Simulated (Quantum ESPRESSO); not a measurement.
## InTe in Quantum ESPRESSO: the effect of functional

The system is InTe.

```xyz
2
Lattice="0.0000 3.0800 3.0800 3.0800 0.0000 3.0800 3.0800 3.0800 0.0000" Properties=species:S:1:pos:R:3 pbc="T T T"
Te    3.0800    3.0800    3.0800
In    0.0000    0.0000    0.0000
```

Alike in all runs:

* Program: Quantum ESPRESSO 7.5
* Task: band structure
* Potentials or basis: SG15 PBE 1.2
* Cutoff: 952 eV
* Density cutoff: 3810 eV
* k mesh: 8 × 8 × 8
* Occupations: fermi-dirac, width 0.05 eV
* Spin: no spin polarisation

| functional | pressure (GPa) |
| --- | --- |
| LDA | -1.5 |
| PBEsol | 0.2 |
| PBE | ? |
| RPBE | 4.9 |
| AM05 | 0.5 |
| WC | 0.3 |

Q: What does the run with functional PBE give?

A: Pressure 3.1 GPa.

Caveats: the potentials were made for another functional, which shifts forces and pressure (some runs).

Cost: 6 timed runs behind this (inputs of 2 atoms) took 82 to 84 s of wall time each (median 83 s), on one thread of AMD EPYC 7B13 (Zen 3). The hosts were shared with other jobs.
